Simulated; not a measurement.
# CuPd (R-3m) in the unnamed code: a series of runs

Runs on CuPd. Level: HSE06. Tasks: single point, equation of state.

Everything below comes from runs of the unnamed code. Logs are shortened: lines on timing, memory, paths and dates and some standing lists are left out, and cuts for length are marked.

## (1) The structure

The structure is trigonal, space group R-3m (No. 166). The conventional cell has a = 2.709 Å, b = 2.709 Å, c = 12.657 Å, α = 90.00°, β = 90.00°, γ = 120.00°. Around Pd (site symmetry -3m) lie 6 Cu at 2.63 Å and 6 Pd at 2.71 Å. Around Cu (site symmetry -3m) lie 6 Pd at 2.63 Å and 6 Cu at 2.71 Å.

The cell comes from a database or a generator and needn't be the stable form of this composition.

## (2) Single point, HSE06, 12.60 Å³/atom (volume scaled by 0.94)

Input file input:

```
crystal:
  lattice:
    - [1.3269244229, 0.7661001727, 4.132829516]
    - [-1.3269244229, 0.7661001727, 4.132829516]
    - [0.0, -1.5322003455, 4.132829516]
  atoms:
    - { symbol: Pd, position: [0.5, 0.5, 0.5] }
    - { symbol: Cu, position: [0.0, 0.0, 0.0] }
hamiltonian:
  xc: hse06
  pseudopotentials: { kind: paw }
kpoints:
  mp_grid: { grid: [8, 8, 8] }
scf:
  occupations: { method: fermi_dirac, width: 0.05 }
output:
  forces: true
  stress: true
  eigenvalues: true
```

Potentials or basis: unnamed-code PAW.

Output:

```text
Warning: output.stress: scf.convergence.dr2_threshold = 1e-7 eV (the SCF's general default) is looser than the 2e-10 eV advised for a printed stress (1e-10 eV for each atom of the cell: 2). What an SCF threshold leaves in a stress goes as its square root, and in the free energy as the threshold itself, and one threshold admits the most on a small cell: of the crystals measured, under no hybrid functional and no lock of the moments, on runs that ended without the residual-converged pass, on stresses that held no estimate of that error, the worst erred by over 100 MPa in a component at 1e-7 eV an atom and by under 5 at 1e-10. Set scf.convergence.dr2_threshold to 2e-10 eV or tighter. The threshold is an SCF's pass mark: one that does not reach it within its budget of iterations ends unconverged, or closes short of it on a stop that the run arms, and scf.convergence.dr2_threshold's page says what that costs each kind of run
Warning: output.stress: scf.exx.energy_threshold = 1e-6 eV is looser than the 2e-8 eV advised for a stress under a hybrid functional (1e-8 eV for each atom of the cell: 2). Every SCF of the exchange loop can meet its threshold on dr2 while the loop round them stops early: no threshold on dr2 bounds what that leaves in the stress. Set scf.exx.energy_threshold to 2e-8 eV or tighter. The threshold is the loop's pass mark: a loop that does not reach it within its budget of cycles ends unconverged, and scf.exx.energy_threshold's page has the law
basis.fft_grid_basis auto: the FFT boxes are laid along the combinations [[1, 0, -1], [0, 1, -1], [0, 0, 1]] of the cell's own vectors, 2.654, 2.654 and 4.408 Å long. The dense box has 18×18×30 points. Along the cell's own vectors, as sized, it would have 30×30×30, 2.78 times as many. Of the 12 symmetry operations that the crystal satisfies within crystal.symmetry.tolerance (time reversal apart; of a slab, those that keep its plane) the dense box along the cell's own vectors carries 12, and the one as laid loses 8 of those. basis.fft_grid_basis: typed keeps the cell's own vectors: state it where this run's energies or levels are differenced outside the engine with another run's, or held beside a run that keeps those vectors.
GPUs: using 1 of 1 available (devices: 1).
Engine: dft, x86_64-unknown-linux-gnu
Pseudopotentials: kind: paw
Pseudopotential: Pd, paw, valence charge 18, recommended cutoff 420 eV (normal), Pd.paw
Pseudopotential: Cu, paw, valence charge 19, recommended cutoff 420 eV (normal), Cu.paw
Functional definition: HSE06
  parameter a = 0.25
  parameter omega = 0.11/bohr
  exchange = pbe_x - a*pbe_x_sr(omega) + a*exact_x_sr(omega)
  correlation = pbe_c
device memory: the entry about to start is reckoned to put 0.9 GiB on a device that reports 47.1 GiB free (of which the cap on the GPU budget leaves the run 18.0 GiB)
GPU FFT provider: cuFFT
GPU libraries: cuBLAS 13.8.2, cuFFT 12.4.0, cuSOLVER 12.3.4
Crystal: 2 atoms, lattice volume = 25.208 Å³
Basis set: ecut = 420 eV, 511 PW (Γ), FFT grids on a1−a3, a2−a3, a3, exchange–correlation on 36×36×60 points (8 copies of the dense FFT grid, shifted against one another)
Bands: 23, of which v1, the nominal top of the filled ones, is band 19 counted from 1 (18 counted from 0)
Symmetry: 12 space group operations
Space group: R-3m (ITA 166), of the structure as read, at distance tolerance 2.9e-5 Å
k-points: 65 of 512
Non-local potential: Pd, projectors of the file, l = 0: 2, l = 1: 2, l = 2: 2, l = 3: 1
Non-local potential: Cu, projectors of the file, l = 0: 3, l = 1: 2, l = 2: 3, l = 3: 1
PAW form: soft (Blöchl's): semilocal exchange-correlation on the pseudo side does not see the compensation charge
PAW frozen core: Pd, regenerated for the run's functional, and the local potential with it (the file was generated under x = pbe(κ = 0.804, μ = 0.2195149727645171), c = pbe(β = 0.06672455060314922))
PAW frozen core: Cu, regenerated for the run's functional, and the local potential with it (the file was generated under x = pbe(κ = 0.804, μ = 0.2195149727645171), c = pbe(β = 0.06672455060314922))
PAW one-centre angular grid: Pd, 590 points (default); XC on 64 Gauss nodes
PAW one-centre angular grid: Cu, 590 points (default); XC on 64 Gauss nodes
Initial density: superposition of atomic densities (neutral atoms: chi_scale 0, normalization atom), corrected by the library's trained network
Initial wavefunctions: pseudopotential atomic-orbital guess
GPU buffer pool allocated for 9720 grid points (all kernels)
GPU transforms: local potential and band sums: pruned to the plane-wave sphere, on 18×18×30
Functional: x = pbe(κ = 0.804, μ = 0.2195149727645171), c = pbe(β = 0.06672455060314922), warm-up for x = pbe(κ = 0.804, μ = 0.2195149727645171) + 0.25 (exact − pbe) at short range (hse, ω = 0.20786987370883472 Å⁻¹), c = pbe(β = 0.06672455060314922); HSE06 as pw.x's `hse` composes it (authors' and Libxc's form: `xc: wpbeh`)
SCF iter   1: F=—  HF=-13598.064287 eV  |F-HF|=—  |Δ(HF+E_count)|=         —  Δρ=9.05e-3  dr2=2.38e-2  ethr=1.77e-3  ⟨swp⟩=9.3  Hψ=6604  notcnv=0
preconditioner: auto → none  [metal: Δε(μ)=0.033 eV  Ē_g=11.295 eV  σ=0.050 eV  W_gap=0.17  n_scr=8 (ndim 8)  ℏωp=33.9 eV  f_vac=0.000  D(μ)=1.71/eV (n_scr^D=22)  sad-step TF]
SCF iter   2: F=—  HF=-13598.063179 eV  |F-HF|=—  |Δ(HF+E_count)|=   1.11e-3  Δρ=6.10e-3  dr2=1.42e-2  ethr=6.44e-5  ⟨swp⟩=4.0  Hψ=3157  notcnv=0  defer=53
iter 3 solved again at ethr=9.19e-7 eV; its pass at ethr=3.84e-5 eV (dr2=3.40e-4 eV) is discarded
SCF iter   3: F=—  HF=-13598.061194 eV  |F-HF|=—  |Δ(HF+E_count)|=   1.98e-3  Δρ=1.41e-3  dr2=3.28e-4  ethr=9.19e-7  ⟨swp⟩=2.6  Hψ=6042  notcnv=0  defer=3
SCF iter   4: F=—  HF=-13598.061166 eV  |F-HF|=—  |Δ(HF+E_count)|=   2.82e-5  Δρ=9.85e-4  dr2=1.24e-4  ethr=8.86e-7  ⟨swp⟩=3.4  Hψ=3409  notcnv=0  defer=1
[... 33 lines left out ...]
Exchange kernel: α = 0.2500, screened, ω = 0.2079 Å⁻¹, Wigner–Seitz truncation, v(0) = 1046.1578 eV·Å³, q-mesh 8×8×8, nearest image of the exchange supercell L = 21.23 Å, pair-density grid 16×16×30, without the augmentation charges, whose exchange is taken in its separable form by FFT convolution over the k-point mesh (the finest that the files' search goes to), smooth part of the exact exchange by density-matrix convolution in up to 4.75 GiB of GPU memory as planned if the GPU has room (build and FFT work areas not counted)
Frozen-core exchange: fock
SCF iter   1: F=—  HF=-13599.620949 eV  |F-HF|=—  |Δ(HF+E_count)|=         —  Δρ=2.59e-4  dr2=1.81e-5  ethr=2.11e-6  ⟨swp⟩=4.0  Hψ=3390  notcnv=0
preconditioner: auto → none  [metal: Δε(μ)=0.061 eV  Ē_g=13.284 eV  σ=0.050 eV  W_gap=0.29  n_scr=8 (ndim 8)  ℏωp=33.9 eV  f_vac=0.000  D(μ)=1.13/eV (n_scr^D=8)]
SCF iter   2: F=—  HF=-13599.620947 eV  |F-HF|=—  |Δ(HF+E_count)|=   1.87e-6  Δρ=6.97e-5  dr2=4.14e-7  ethr=3.75e-8  ⟨swp⟩=3.5  Hψ=3548  notcnv=0
SCF iter   3: F=—  HF=-13599.620948 eV  |F-HF|=—  |Δ(HF+E_count)|=   1.06e-6  Δρ=3.08e-5  dr2=2.01e-7  ethr=5.53e-10  ⟨swp⟩=4.4  Hψ=4393  notcnv=0  defer=4
SCF iter   4: F=-13599.620948 eV  HF=-13599.620948 eV  |F-HF|=1.05e-9  |Δ(HF+E_count)|=   4.17e-8  Δρ=2.35e-6  dr2=8.31e-9  ethr=4.72e-10  ⟨swp⟩=3.0  Hψ=2831  notcnv=0
SCF 3 converged in 4 iterations: F = -13599.620948 eV  dr2 = 8.31e-9
  Residual-converged pass: ⟨swp⟩=3.0  Hψ=3660  notcnv=0  max |occ|·‖R‖ = 2.3e-6 eV (tolerance 2.4e-6 eV)  dr2=8.65e-9  dr2_onsite=1.07e-9  max |Δocc| = 8.3e-11
hybrid outer 2: dexx = +1.932e-6 eV, tail = 1.31e-7 eV, Δε = 9.19e-3 eV (about 3.78e-4 eV left of the loop's levels)
GPU FFT provider: cuFFT
GPU libraries: cuBLAS 13.8.2, cuFFT 12.4.0, cuSOLVER 12.3.4
GPU buffer pool allocated for 9720 grid points (all kernels)
GPU transforms: local potential and band sums: pruned to the plane-wave sphere, on 18×18×30
Exchange kernel: α = 0.2500, screened, ω = 0.2079 Å⁻¹, Wigner–Seitz truncation, v(0) = 1046.1578 eV·Å³, q-mesh 8×8×8, nearest image of the exchange supercell L = 21.23 Å, pair-density grid 16×16×30, without the augmentation charges, whose exchange is taken in its separable form by FFT convolution over the k-point mesh (the finest that the files' search goes to), smooth part of the exact exchange by density-matrix convolution in up to 4.75 GiB of GPU memory as planned if the GPU has room (build and FFT work areas not counted)
Frozen-core exchange: fock
SCF iter   1: F=—  HF=-13599.620949 eV  |F-HF|=—  |Δ(HF+E_count)|=         —  Δρ=1.38e-5  dr2=3.57e-8  ethr=1.77e-9  ⟨swp⟩=5.2  Hψ=3490  notcnv=0
preconditioner: auto → none  [metal: Δε(μ)=0.060 eV  Ē_g=13.283 eV  σ=0.050 eV  W_gap=0.29  n_scr=8 (ndim 8)  ℏωp=33.9 eV  f_vac=0.000  D(μ)=1.13/eV (n_scr^D=8)]
SCF iter   2: F=-13599.620949 eV  HF=-13599.620949 eV  |F-HF|=7.28e-11  |Δ(HF+E_count)|=   7.97e-9  Δρ=1.17e-6  dr2=1.12e-9  ethr=8.19e-11  ⟨swp⟩=3.0  Hψ=3118  notcnv=0
SCF 4 converged in 2 iterations: F = -13599.620949 eV  dr2 = 1.12e-9
  Residual-converged pass: ⟨swp⟩=3.0  Hψ=3353  notcnv=0  max |occ|·‖R‖ = 2.3e-6 eV (tolerance 2.4e-6 eV)  dr2=1.13e-9  dr2_onsite=1.62e-10  max |Δocc| = 1.6e-11
hybrid outer 3: dexx = +4.191e-9 eV, tail = 2.69e-9 eV, Δε = 2.70e-4 eV (about 5.41e-5 eV left of the loop's levels), ΔF = 5.05e-29 eV/Å (tail 2.29e-29)
hybrid SCF converged: 3 outer / 14 inner (+8 warm-up), last move |dexx| = 4.19e-9 eV, tail = 2.69e-9 eV
Stability not checked: this state was not tested for a lower state beside it, because the functional holds exact exchange (a hybrid, or Hartree-Fock), whose exchange loop this test does not read (fock_operator; see scf.lower_state_search)
Free energy (F): -13599.620949 eV
Frozen-core exchange: fock
Harris-Foulkes:  -13599.620949 eV  (|F-HF|=7.28e-11)
Internal energy: -13599.611864 eV  (E = F + TS)
E sigma→0 (E₀):  -13599.616406 eV
Entropy (-TS):   -0.009085 eV (-4.542 meV/atom)
Fermi energy:    18.910416 eV
--- Per-component energies (eV) ---
  E_band       = -541.017824
  E_kinetic    = 820.605281
  E_local      = -5745.308444  (includes V_loc(G=0)·N_el)
  E_nonlocal   = 621.685920
  E_hartree    = 2507.478062
  E_xc         = -207.616699
  E_vxc        = -260.775827  (∫ρ·V_xc dr)
  E_exx        = -180.238855  (= α·E_x^exact, valence–valence)
  E_paw        = -5298.889802  (= ΣΔE_a)
  E_vpaw       = -631.703282  (= ΣTr[D̂ρ^β])
  E_aug_tail   = 0.000401  (compensation charges beyond the density's cutoff)
  E_ewald      = -6116.546525
  E_core_change = -0.781205  (= ΣΔE_core)
  E_smearing   = -0.009085  (= −TS)
  E_closure    = 0.000002  (closes the sum)
  Σ components = -13599.620949   (vs F -13599.620949, Δ=0.00e0)
--- Forces (eV/Å), atoms counted from 1 ---
  atom   1  Pd     0.00000000     0.00000000    -0.00000000
  atom   2  Cu     0.00000000     0.00000000     0.00000000
  max |Σ_I F_I| component: 5.05e-29 eV/Å
--- Stress (GPa, compression-positive) ---
       14.723526       0.000000       0.000000
        0.000000      14.723526      -0.000000
        0.000000      -0.000000      15.019734
  P = ⅓ Tr σ = 14.8223 GPa (148.223 kbar)
--- Band table (eV; the first three rows and the last of 65) ---
  k-point 0: bands = ["-98.5363", "-69.6595", "-54.3629", "-54.3146", "-54.3146", "-34.0101", "-33.7891", "-33.7891", "10.0178", "12.6761", "14.9971", "14.9971", "15.2450", "15.2450", "15.5584", "16.5303", "16.5303", "18.1350", "18.1350", "20.1656", "27.3594", "37.6414", "40.3790"]
  k-point 1: bands = ["-98.5353", "-69.6496", "-54.3619", "-54.3239", "-54.3173", "-34.0011", "-33.8697", "-33.8092", "10.5950", "13.0693", "14.7662", "15.0644", "15.2760", "15.4054", "15.6759", "16.3635", "16.6694", "16.8092", "17.9778", "21.9628", "27.5658", "36.9623", "38.7920"]
  k-point 2: bands = ["-98.5330", "-69.6255", "-54.3597", "-54.3465", "-54.3236", "-34.0627", "-33.9792", "-33.8576", "12.0577", "13.6280", "14.4659", "14.6786", "15.5771", "15.6283", "15.6838", "15.9313", "16.6735", "17.2806", "17.6443", "24.3126", "28.4995", "32.2019", "37.0995"]
  k-point 64: bands = ["-98.5362", "-69.6598", "-54.3610", "-54.3145", "-54.3145", "-34.0110", "-33.7890", "-33.7890", "12.2790", "12.3479", "15.3492", "15.4668", "15.4668", "15.4883", "15.5487", "15.5487", "16.2558", "16.2558", "17.4160", "17.4160", "34.4735", "37.5238", "38.2840"]
```

Wall time 58 s (1 × NVIDIA H100 80GB HBM3 with 2 threads of AMD EPYC 7R13 (Zen 3), shared host); peak memory 3.3 GiB.

What came out:

```yaml
Free_energy: -13599.6209 eV
Pressure: 14.8 GPa
Band_gap_on_the_k_mesh: none (metal or under the smearing width)
```

Caveat: the pressure holds a Pulay correction of +0.4 GPa for the finite cutoff; the PAW data sets come from PBE, with cores solved anew for the run's functional, which leaves a small shift of forces and pressure; the thresholds are loose for stress.

## (3) Single point, HSE06, 12.87 Å³/atom (volume scaled by 0.96)

Edit input of step 2 so:

```diff
@@ -2,5 +2,5 @@
   lattice:
-    - [1.3269244229, 0.7661001727, 4.132829516]
-    - [-1.3269244229, 0.7661001727, 4.132829516]
-    - [0.0, -1.5322003455, 4.132829516]
+    - [1.336269269, 0.7714954221, 4.1619349081]
+    - [-1.336269269, 0.7714954221, 4.1619349081]
+    - [0.0, -1.5429908443, 4.1619349081]
   atoms:
```

Potentials or basis: unnamed-code PAW.

Wall time 50 s (1 × NVIDIA H100 80GB HBM3 with 2 threads of AMD EPYC 7R13 (Zen 3), shared host); peak memory 3.3 GiB.

Results (log left out):

```
Free energy            : -13599.6628 eV
Pressure               : 10.3 GPa
Band gap on the k mesh : none (metal or under the smearing width)
```

Caveat: the pressure holds a Pulay correction of +0.4 GPa for the finite cutoff; the PAW data sets come from PBE, with cores solved anew for the run's functional, which leaves a small shift of forces and pressure; the thresholds are loose for stress.

## (4) Single point, HSE06, 13.14 Å³/atom (volume scaled by 0.98)

Edit input of step 3 so:

```diff
@@ -2,5 +2,5 @@
   lattice:
-    - [1.336269269, 0.7714954221, 4.1619349081]
-    - [-1.336269269, 0.7714954221, 4.1619349081]
-    - [0.0, -1.5429908443, 4.1619349081]
+    - [1.3454852103, 0.7768162483, 4.1906388145]
+    - [-1.3454852103, 0.7768162483, 4.1906388145]
+    - [0.0, -1.5536324968, 4.1906388145]
   atoms:
```

Run time: 62 s. Hardware: 1 × NVIDIA H100 80GB HBM3 with 2 threads of AMD EPYC 7R13 (Zen 3), shared host; peak memory 3.3 GiB.

It converged, with:

```
Free energy            : -13599.6904 eV
Pressure               : 6.3 GPa
Band gap on the k mesh : none (metal or under the smearing width)
```

Caveat: the pressure holds a Pulay correction of +0.4 GPa for the finite cutoff; the PAW data sets come from PBE, with cores solved anew for the run's functional, which leaves a small shift of forces and pressure; the thresholds are loose for stress.

## (5) Single point, HSE06, 13.41 Å³/atom

Edit input of step 4 so:

```diff
@@ -2,5 +2,5 @@
   lattice:
-    - [1.3454852103, 0.7768162483, 4.1906388145]
-    - [-1.3454852103, 0.7768162483, 4.1906388145]
-    - [0.0, -1.5536324968, 4.1906388145]
+    - [1.3545766024, 0.782065166, 4.2189548006]
+    - [-1.3545766024, 0.782065166, 4.2189548006]
+    - [0.0, -1.5641303321, 4.2189548006]
   atoms:
```

Run time: 54 s. Hardware: 1 × NVIDIA H100 80GB HBM3 with 2 threads of AMD EPYC 7R13 (Zen 3), shared host; peak memory 3.3 GiB.

The run converged. Its results:

- Free energy: -13599.7054 eV
- Pressure: 2.7 GPa
- Band gap on the k mesh: none (metal or under the smearing width)

Caveat: the pressure holds a Pulay correction of +0.3 GPa for the finite cutoff; the PAW data sets come from PBE, with cores solved anew for the run's functional, which leaves a small shift of forces and pressure; the thresholds are loose for stress.

## (6) Single point, HSE06, 13.68 Å³/atom (volume scaled by 1.02)

Edit input of step 5 so:

```diff
@@ -2,5 +2,5 @@
   lattice:
-    - [1.3545766024, 0.782065166, 4.2189548006]
-    - [-1.3545766024, 0.782065166, 4.2189548006]
-    - [0.0, -1.5641303321, 4.2189548006]
+    - [1.3635475698, 0.7872445565, 4.2468957129]
+    - [-1.3635475698, 0.7872445565, 4.2468957129]
+    - [0.0, -1.574489113, 4.2468957129]
   atoms:
```

Potentials or basis: unnamed-code PAW.

Run time: 45 s. Hardware: 1 × NVIDIA H100 80GB HBM3 with 2 threads of AMD EPYC 7R13 (Zen 3), shared host; peak memory 3.3 GiB.

Results (log left out):

- Free energy: -13599.7094 eV
- Pressure: -0.4 GPa
- Band gap on the k mesh: none (metal or under the smearing width)

Caveat: the pressure holds a Pulay correction of +0.3 GPa for the finite cutoff; the PAW data sets come from PBE, with cores solved anew for the run's functional, which leaves a small shift of forces and pressure; the thresholds are loose for stress.

## (7) Single point, HSE06, 13.94 Å³/atom (volume scaled by 1.04)

Edit input of step 6 so:

```diff
@@ -2,5 +2,5 @@
   lattice:
-    - [1.3635475698, 0.7872445565, 4.2468957129]
-    - [-1.3635475698, 0.7872445565, 4.2468957129]
-    - [0.0, -1.574489113, 4.2468957129]
+    - [1.3724020229, 0.7923566773, 4.2744737305]
+    - [-1.3724020229, 0.7923566773, 4.2744737305]
+    - [0.0, -1.5847133548, 4.2744737305]
   atoms:
```

It took 56 s on 1 × NVIDIA H100 80GB HBM3 with 2 threads of AMD EPYC 7R13 (Zen 3), shared host; peak memory 3.5 GiB.

Results (log left out):

```yaml
Free_energy: -13599.7035 eV
Pressure: -3.1 GPa
Band_gap_on_the_k_mesh: none (metal or under the smearing width)
```

Caveat: the pressure holds a Pulay correction of +0.3 GPa for the finite cutoff; the PAW data sets come from PBE, with cores solved anew for the run's functional, which leaves a small shift of forces and pressure; the thresholds are loose for stress.

## (8) Single point, HSE06, 14.21 Å³/atom (volume scaled by 1.06)

Edit input of step 7 so:

```diff
@@ -2,5 +2,5 @@
   lattice:
-    - [1.3724020229, 0.7923566773, 4.2744737305]
-    - [-1.3724020229, 0.7923566773, 4.2744737305]
-    - [0.0, -1.5847133548, 4.2744737305]
+    - [1.3811436728, 0.7974036712, 4.3017004119]
+    - [-1.3811436728, 0.7974036712, 4.3017004119]
+    - [0.0, -1.5948073425, 4.3017004119]
   atoms:
@@ -19 +19,5 @@
   eigenvalues: true
+  write_density: true
+  write_potential: true
+  elf: true
+  volumetric_format: npy
```

Wall time 56 s (1 × NVIDIA H100 80GB HBM3 with 2 threads of AMD EPYC 7R13 (Zen 3), shared host); peak memory 3.6 GiB.

Results (log left out):

| Item | Value |
| --- | --- |
| Free energy | -13599.6890 eV |
| Pressure | -5.5 GPa |
| Band gap on the k mesh | none (metal or under the smearing width) |

Caveat: the pressure holds a Pulay correction of +0.3 GPa for the finite cutoff; the PAW data sets come from PBE, with cores solved anew for the run's functional, which leaves a small shift of forces and pressure; the thresholds are loose for stress.

## (9) Equation of state, HSE06

Potentials or basis: unnamed-code PAW.

This step only gathers the single runs of the series.

What came out:

| Item | Value |
| --- | --- |
| Equilibrium volume | 13.64 Å³/atom |
| Bulk modulus at fixed shape and positions | 151 GPa |
| Pressure derivative of the bulk modulus | 5.4 |

Energy against volume, from the lowest point:
| volume (Å³/atom) | energy (meV/atom) |
| --- | --- |
| 12.604 | 44.21 |
| 12.872 | 23.26 |
| 13.140 | 9.47 |
| 13.408 | 1.96 |
| 13.676 | 0.00 |
| 13.945 | 2.95 |
| 14.213 | 10.19 |

Caveat: the cell was scaled at fixed shape and fractional positions, which overstates the stiffness of a crystal with free parameters, most of all of layers and chains; the PAW data sets were made with another functional, which shifts forces and pressure a little.
